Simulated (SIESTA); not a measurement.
The system is GaAs.

```xyz
2
Lattice="-2.4781 2.6317 1.4848 2.4781 -2.6317 1.4848 2.4781 2.6317 -1.4848" Properties=species:S:1:pos:R:3 pbc="T T T"
As    0.0000    0.0000    2.8284
Ga    0.0000    2.6317    0.3031
```

Measurements of this composition are mostly on another form, of space group No. 216.

| Item | Value |
| --- | --- |
| Program | SIESTA 5.4.2 |
| Task | single point |
| Functional | PBE |
| Potentials or basis | PseudoDojo 0.4 standard (PBE files) |
| Basis | DZP (energy shift 0.002 Ry; radii capped at 9.5 bohr) |
| Grid cutoff | 800 Ry |
| Energy shift | 0.002 Ry |
| k mesh | 10 × 10 × 10 |
| Occupations | fermi-dirac, width 0.05 eV |
| Spin | no spin polarisation |

On this cell: pressure 2.8 GPa; largest force 0.009 eV/Å; band gap on the k mesh none (metal or under the smearing width).

The same run follows on a disturbed copy (atoms moved at random, drawn with an rms of 0.05 Å):

```xyz
2
Lattice="-2.4781 2.6317 1.4848 2.4781 -2.6317 1.4848 2.4781 2.6317 -1.4848" Properties=species:S:1:pos:R:3 pbc="T T T"
As   -0.0283    0.0306    2.8447
Ga   -0.0192    2.6229    0.3051
```

What does the disturbed cell give?

The energy (extrapolated to zero smearing) moves by +1.7 meV/atom; pressure 2.9 GPa; largest force 0.161 eV/Å; band gap on the k mesh none (metal or under the smearing width).

Forces in eV/Å, atoms in the order of the input:
```
As   0.028 -0.158 -0.019
Ga  -0.028  0.158  0.019
```

Stress tensor (GPa, compression positive):
```
 3.64 -0.01  0.09
-0.01  2.25  0.07
 0.09  0.07  2.73
```

Caveats: semicore shells carry a single zeta, which can move pressures by several GPa and volumes by a few percent; the basis of atomic orbitals isn't converged, which shifts pressures, moduli and gaps.

Two timed runs behind this (PBE single point; inputs of 2 atoms) took 3.8 min of wall time each, on one thread of Arm Neoverse V1. Launch command: `siesta GaAs.fdf > GaAs.out 2>&1`. The hosts were shared, so the times are rough.
